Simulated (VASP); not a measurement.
# Optical spectrum of independent particles: compounds in the rock-salt structure

PBE, independent-particle dielectric function, VASP 6.6.1. Cutoff, mesh and other numerical settings are chosen for each system.

| System | ε at zero frequency, electronic | Direct gap on the mesh (eV) |
|---|---|---|
| BaO | 4.46 | 1.90 |
| LiF | 2.05 | 9.09 |
| NaF | 1.84 | 6.28 |
| KF | 2.05 | 6.17 |
| MgS | 5.93 | 3.71 |
| CaS | 5.47 | 3.16 |
| CdS | 9.85 | 1.53 |
| BaS | 5.31 | 2.24 |

Limits: The pull between electron and hole is left out; the onset follows the functional's gap, which semilocal functionals make too small; the meshes are coarse for spectra: peaks stand apart that denser ones merge, and ε at zero frequency can come out too high, most of all with small gaps; spin-orbit coupling is left out, which matters most with heavy elements; not each of these compounds or elements is stable in this structure.

## Input for NaF

INCAR:
```
PREC = Accurate
ENCUT = 460
ISMEAR = 0
SIGMA = 0.02
EDIFF = 1E-7
LASPH = T
KPAR = 4
LWAVE = T
LCHARG = F
LOPTICS = T
ALGO = Normal
NBANDS = 23
NEDOS = 2000
CSHIFT = 0.1
GGA = PE
```

KPOINTS:
```
k-points
0
Gamma
  8 8 8
```

POSCAR:
```
NaF
1.0
    0.0000000000      2.3200000000      2.3200000000
    2.3200000000      0.0000000000      2.3200000000
    2.3200000000      2.3200000000      0.0000000000
Na F
1 1
Direct
    0.0000000000      0.0000000000      0.0000000000
    0.5000000000      0.5000000000      0.5000000000
```

Commands:
```
cat potpaw_PBE.64/Na_pv/POTCAR potpaw_PBE.64/F/POTCAR > POTCAR
mpirun -np 4 vasp_std > vasp.out
```

Timing: 8 timed runs behind this (inputs of 2 atoms) took 3.5 to 11 s of wall time each (median 6.5 s), on 4 MPI ranks of various AMD EPYC and Intel Xeon processors. The hosts were shared, so the times are rough.
